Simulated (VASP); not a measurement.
A calculation with VASP 6.6.1 of HfMg3 (native input, structure from a POSCAR):

File INCAR:

```
PREC = Accurate
ENCUT = 520
EDIFF = 1E-6
ISMEAR = 0
SIGMA = 0.1
LREAL = F
LASPH = T
NELM = 80
ALGO = Normal
ISIF = 2
LWAVE = F
LCHARG = F
GGA = PS
```

Contents of KPOINTS:

```
regular mesh
0
Gamma
  9 5 5
```

Contents of POSCAR:

```
HfMg3
1.0
    3.0257340000      0.0000000000      0.0000000000
    0.0000000000      5.0893230000      0.0000000000
    0.0000000000      0.0000000000      5.7935080000
Hf Mg
1 3
Cartesian
    1.5128670000      0.0000000000      0.9262776461
    1.5128670000      2.5446615000      4.9197485040
    0.0000000000      2.5446615000      1.9283691378
    0.0000000000      0.0000000000      3.8126207122
```

Potentials or basis: VASP PAW PBE potentials, release 54 (Hf_pv, Mg).

The run is started by

```sh
$ cat potpaw_PBE.54/Hf_pv/POTCAR potpaw_PBE.54/Mg/POTCAR > POTCAR
$ mpirun -np 1 vasp_std > vasp.out
```

The cell comes from a database or a generator and needn't be the stable form of this composition.

Q: Write the same calculation in another form: ASE script, structure typed inline.

A: As run:

Contents of run.py:

```python
from ase import Atoms
from ase.calculators.vasp import Vasp
from ase.dft.bandgap import bandgap

atoms = Atoms(
    ['Hf', 'Mg', 'Mg', 'Mg'],
    cell=[[3.025734, 0.0, 0.0], [0.0, 5.089323, 0.0], [0.0, 0.0, 5.793508]],
    scaled_positions=[[0.5, 0.0, 0.159882], [0.5, 0.5, 0.849183], [0.0, 0.5, 0.33285], [0.0, 0.0, 0.658085]],
    pbc=True,
)
calc = Vasp(
    directory='calc',
    xc='pbesol',
    pp='PBE',
    setups='recommended',
    pp_version='54',
    prec='Accurate',
    encut=520,
    ediff=1e-06,
    ismear=0,
    sigma=0.1,
    lreal=False,
    lasph=True,
    nelm=100,
    algo='Normal',
    isif=2,
    lwave=False,
    lcharg=False,
    kpts=[9, 5, 5],
    gamma=True,
    nbands=16,
)
atoms.calc = calc

print('energy (eV):', atoms.get_potential_energy())
print('free energy (eV):', atoms.get_potential_energy(force_consistent=True))
print('forces (eV/A):')
print(atoms.get_forces())
print('stress (eV/A^3, Voigt):', atoms.get_stress())
print('Fermi level (eV):', calc.get_fermi_level())
gap, top, bottom = bandgap(calc)
print('band gap (eV):', gap, 'from (spin, k, band)', top, 'to', bottom)
```

Potentials or basis: VASP PAW PBE potentials, release 54 (Hf_pv, Mg).

Launch:

```console
$ python run.py
```

Both were run:

|  | native input, structure from a POSCAR | ASE script, structure typed inline |
| --- | --- | --- |
| Pressure | -1.4 GPa | -1.4 GPa |
| Largest force | 0.083 eV/Å | 0.083 eV/Å |
| Band gap on the k mesh | none (metal or under the smearing width) | none (metal or under the smearing width) |

Keys that steer only the numerical path or the files written may differ.

Caveat: the PAW data sets were made with another functional, which shifts forces and pressure a little.

Time and hardware: of two timed runs behind this (PBEsol single point; inputs of 4 atoms), the shorter took 40 s of wall time and the longer 54 s, on one MPI rank of Intel Xeon Platinum 8259CL (Skylake/Cascade Lake). The hosts were shared with other jobs.
